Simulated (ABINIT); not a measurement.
# Si2Mo (I4/mmm) in ABINIT: a series of runs, part 2 of 2

ABINIT 10.8.3 (patched build). Earlier steps stand in the parts before.

## Step 3: Positron lifetime, PBEsol

run.abi

```
# Datasets
ndtset 2

# Pseudopotentials
pp_dirpath "./"
pseudos "Mo.GGA_PBE-JTH.xml, Si.GGA_PBE-JTH.xml"

# Structure
acell 3*1.0 Angstrom
rprim
    -1.6000000000     1.6000000000     3.9305000000
     1.6000000000    -1.6000000000     3.9305000000
     1.6000000000     1.6000000000    -3.9305000000
ntypat 2
znucl 42 14
natom 3
typat 1 2 2
xred
            0.0            0.0            0.0
   0.6670000000   0.6670000000            0.0
   0.3330000000   0.3330000000            0.0

# Plane-wave basis
ecut 13.0
pawecutdg 26.0

# Exchange and correlation
ixc -116133

# SCF cycle
nstep 80

# Output
iomode 3
prteig 0
prtebands 0
prtwf 0

# Dataset 1: electrons
kptopt1 1
ngkpt1 8 8 8
nshiftk1 1
shiftk1 0.0 0.0 0.0
nband1 15
occopt1 3
tsmear1 0.05 eV
tolvrs1 1.0e-10
prtden1 1

# Dataset 2: positron in the electrons' density
positron2 1
ixcpositron2 11
getden2 1
kptopt2 0
nkpt2 1
kpt2 0.0 0.0 0.0
nband2 1
occopt2 2
occ2 1.0
posocc2 1.0
toldfe2 1.0e-7
nline2 10
nnsclo2 2
optforces2 0
optstress2 0
prtden2 0
```

Potentials or basis: JTH PAW PBE v2.0.

Run with:

```
$ abinit run.abi > log 2>&1
```

run.abo:

```text
.Version 10.8.3 of ABINIT
 DATASET    1 : space group I4/m m m (#139); Bravais tI (body-center tetrag.)
================================================================================
 Values of the parameters that define the memory need for DATASET  1.
     intxc =       0    ionmov =       0      iscf =      17    lmnmax =      18
     lnmax =       6     mgfft =      30  mpssoang =       3    mqgrid =    3001
     natom =       3  nloc_mem =       2    nspden =       1   nspinor =       1
    nsppol =       1      nsym =      16    n1xccc =       1    ntypat =       2
    occopt =       3   xclevel =       2
       mpw =         618          nfft =       27000          nkpt =          59
 PAW method is used; the additional fine FFT grid is defined by:
   mgfftf=        40    nfftf =     64000
================================================================================
================================================================================

 DATASET    2 : space group I4/m m m (#139); Bravais tI (body-center tetrag.)
================================================================================
 Values of the parameters that define the memory need for DATASET  2.
     intxc =       0    ionmov =       0      iscf =      17    lmnmax =      18
     lnmax =       6     mgfft =      30  mpssoang =       3    mqgrid =    3001
     natom =       3  nloc_mem =       2    nspden =       1   nspinor =       1
    nsppol =       1      nsym =      16    n1xccc =       1    ntypat =       2
    occopt =       2   xclevel =       2
       mpw =         293          nfft =       27000          nkpt =           1
 PAW method is used; the additional fine FFT grid is defined by:
   mgfftf=        40    nfftf =     64000
================================================================================
================================================================================

--------------------------------------------------------------------------------
------------- Echo of variables that govern the present computation ------------
--------------------------------------------------------------------------------
 -outvars: echo values of preprocessed input variables --------
            acell      1.8897261259E+00  1.8897261259E+00  1.8897261259E+00 Bohr
              amu      9.59400000E+01  2.80855000E+01
             ecut      1.30000000E+01 Hartree
           getden1          0
           getden2          1
                       outvar_i_n : Printing only first  50 k-points.
              ixc     -116133
      ixcpositron1          1
      ixcpositron2         11
           jdtset        1    2
[... 434 lines left out ...]
    3     -0.00000000000000    -0.00000000000000     2.61771300000000
 length scales=  1.889726125908  1.889726125908  1.889726125908 bohr
              =  1.000000000000  1.000000000000  1.000000000000 angstroms
 Fermi (or HOMO) energy (hartree) =  -0.47011   Average Vxc (hartree)=  -0.36322
 Eigenvalues (hartree) for nkpt=   1  k points:
 kpt#   1, nband=  1, wtk=  1.00000, kpt=  0.0000  0.0000  0.0000 (reduced coord)
  -0.47011

--- !EnergyTerms
iteration_state     : {dtset: 2, }
comment             : Components of total free energy in Hartree
kinetic             :  2.21967194187334E-01
local_psp           : -4.67652909954933E-01
PAW spherical_terms : -3.63881794944380E-02
positronic          : -2.82073895262050E-01
electronic          : -7.68685086035703E+01
electron_positron_interaction: -1.87725256827287E-01
total_energy        : -7.73383077556596E+01
total_energy_eV     : -2.10448256394980E+03
...

--- !EnergyTermsDC
iteration_state     : {dtset: 2, }
comment             : '"Double-counting" decomposition of free energy'
band_energy         : -4.70111366505848E-01
PAW spherical_terms :  0.00000000000000E+00
electron_positron_dc:  1.87725256827505E-01
positronic          : -2.82386109678347E-01
electronic          : -7.68685086035703E+01
electron_positron_interaction: -1.87725256827287E-01
total_energy_dc     : -7.73386199700759E+01
total_energy_dc_eV  : -2.10449105973687E+03
...

== END DATASET(S) ==============================================================
================================================================================

 -outvars: echo values of variables after computation  --------
            acell      1.8897261259E+00  1.8897261259E+00  1.8897261259E+00 Bohr
           etotal1    -7.6868508604E+01
           etotal2    -7.7338619970E+01
            fcart1     1.9575110446E-19  1.9575110446E-19  2.8912057933E-19
                       1.7836601952E-18  4.8936719186E-20 -6.8501179585E-03
                      -1.9794112996E-18 -2.4468782364E-19  6.8501179585E-03
            fcart2     9.9999999999E+99  9.9999999999E+99  9.9999999999E+99
                       9.9999999999E+99  9.9999999999E+99  9.9999999999E+99
                       9.9999999999E+99  9.9999999999E+99  9.9999999999E+99
            rprim     -1.6000000000E+00  1.6000000000E+00  3.9305000000E+00
                       1.6000000000E+00 -1.6000000000E+00  3.9305000000E+00
                       1.6000000000E+00  1.6000000000E+00 -3.9305000000E+00
           strten1     7.1878216472E-05  7.1878216472E-05  1.2471923329E-04
                       0.0000000000E+00  0.0000000000E+00  0.0000000000E+00
           strten2     9.9999999999E+99  9.9999999999E+99  9.9999999999E+99
                       9.9999999999E+99  9.9999999999E+99  9.9999999999E+99
           xangst      0.0000000000E+00  0.0000000000E+00  0.0000000000E+00
                      -1.6010804650E-16  7.3892566348E-17  5.2432870000E+00
                      -2.4790727546E-17 -1.8252383232E-17  2.6177130000E+00
             xred      0.0000000000E+00  0.0000000000E+00  0.0000000000E+00
                       6.6700000000E-01  6.6700000000E-01 -2.6942337546E-17
                       3.3300000000E-01  3.3300000000E-01 -1.3450972118E-17
 Calculation completed.
```

Wall time 54 s (1 thread of Arm Neoverse V2, shared host); peak memory 0.1 GiB.

What came out:

- Free energy: -2091.6987 eV
- Pressure: -2.6 GPa
- Largest force: 0.352 eV/Å
- Band gap on the k mesh: none (metal or under the smearing width)
- Positron lifetime, core in the independent-particle model: 115 ps
- Positron lifetime: 114 ps

Forces on the atoms (eV/Å):
```
Mo   0.000  0.000  0.000
Si   0.000  0.000 -0.352
Si   0.000  0.000  0.352
```

Stress tensor (GPa, compression positive):
```
-2.11  0.00  0.00
 0.00 -2.11  0.00
 0.00  0.00 -3.67
```

Caveat: the PAW basis is incomplete for the positron; the PAW data sets were made with another functional, which shifts forces and pressure a little.
